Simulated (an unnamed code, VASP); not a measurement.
# InGaP2: VASP beside the unnamed code

```
In Ga P
1.0
     2.06713    1.19346    6.76446
    -2.06713    1.19346    6.76446
     0.00000   -2.38692    6.76446
In Ga P
1 1 2
Cartesian
  0.0000 0.0000 10.1417
  0.0000 0.0000 20.2889
  0.0000 0.0000 7.5094
  0.0000 0.0000 17.8668
```

Change from the starting cell: volume scaled by 1.06.

Alike in both runs: task single point; functional PBE; k mesh 8 × 8 × 8; occupations fermi-dirac, width 0.05 eV; no spin polarisation.

|  | VASP | unnamed code |
| --- | --- | --- |
| version | VASP 6.6.1 | unnamed code |
| potentials or method | VASP PAW PBE potentials, release 64 (In_d, Ga_d, P) | unnamed-code PAW |
| plane-wave cutoff (eV) | 520 | 420 |
| valence electrons in the cell | 36 | 36 |

The unnamed code gave:

| Item | Value |
| --- | --- |
| gap on the k mesh at the Fermi level (eV) | 0.24 |
| least direct gap on the mesh (eV) | 0.24 |
| pressure (GPa) | -3.3 |
| largest component of the traceless stress (GPa) | 0.05 |
| rms of the force components (eV/Å) | 0.034 |

Question: Estimate VASP's values.

Answer: gap on the k mesh at the Fermi level (eV): 0.23; least direct gap on the mesh (eV): 0.23; pressure (GPa): -3.3; largest component of the traceless stress (GPa): 0.06; rms of the force components (eV/Å): 0.036.

Atom by atom the forces differ by 0.002 eV/Å (rms over components).

Caveats: spin-orbit coupling is left out, which moves the levels of the heavy elements. A k mesh can miss the band edges.

How long it took:

|  | VASP | unnamed code |
| --- | --- | --- |
| wall time | not given | 8.8 s |
| run on | 1 core | 2 threads |
| processor | AMD EPYC 9R45 (Zen 5) | Intel Xeon at 2.7 GHz |
| launch command | `mpirun -np 1 vasp_std > vasp.out` | `dft run input.yaml --threads 2 --pin off --max-ram 5120MiB --backend cpu --events-out ev --progress --plain --runs-dir out` |

Each run was timed once on a host shared with other jobs, which can slow it. A run may also have computed things that aren't shown. The unnamed code was a development build. These times show the scale of the cost.
